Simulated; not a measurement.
The system is NbIr.

```
Ir Nb
1.0
     2.85035    0.00000    0.00000
     0.00000    2.85035    0.00000
     0.00000    0.00000    3.86100
Ir Nb
1 1
Direct
  0.00000 0.00000 0.00000
  0.50000 0.50000 0.50000
```

| Quantity | Value |
| --- | --- |
| Program | unnamed code |
| Task | single point |
| Functional | PBE |
| Potentials or basis | built-in PAW |
| Cutoff | 420 eV (not typed: the program's choice for these potentials) |
| k mesh | 9 × 9 × 7 |
| Occupations | fermi-dirac, width 0.05 eV |
| Spin | no spin polarisation |

On this cell: pressure 6.2 GPa; largest force under 0.003 eV/Å; band gap on the k mesh none (metal or under the smearing width).

The same run follows on a disturbed copy (atoms moved at random, drawn with an rms of 0.05 Å):

```
CELL_PARAMETERS angstrom
2.85035 0.00000 0.00000
0.00000 2.85035 0.00000
0.00000 0.00000 3.86100
ATOMIC_POSITIONS crystal
Ir 0.00211 0.99702 0.99892
Nb 0.50037 0.51114 0.49203
```

**Question.** What changes?

**Answer.** The energy (extrapolated to zero smearing) moves by +3.9 meV/atom; pressure 6.4 GPa; largest force 0.339 eV/Å; band gap on the k mesh none (metal or under the smearing width).

Forces in eV/Å, atoms in the order of the input:
```
Ir  -0.026  0.209 -0.266
Nb   0.026 -0.209  0.266
```

Stress tensor (GPa, compression positive):
```
 5.70  0.00  0.02
 0.00  5.64 -0.19
 0.02 -0.19  7.95
```

Time and hardware: of two timed runs behind this (PBE single point; inputs of 2 atoms), the shorter took 2.7 s of wall time and the longer 12 s, on one thread of Intel Xeon at 2.3 GHz. Launch command: `dft run input.yaml --threads 1 --pin off --max-ram 3584MiB --backend cpu --events-out ev --progress --plain --runs-dir out`. The hosts were shared with other jobs. The program was a development build.
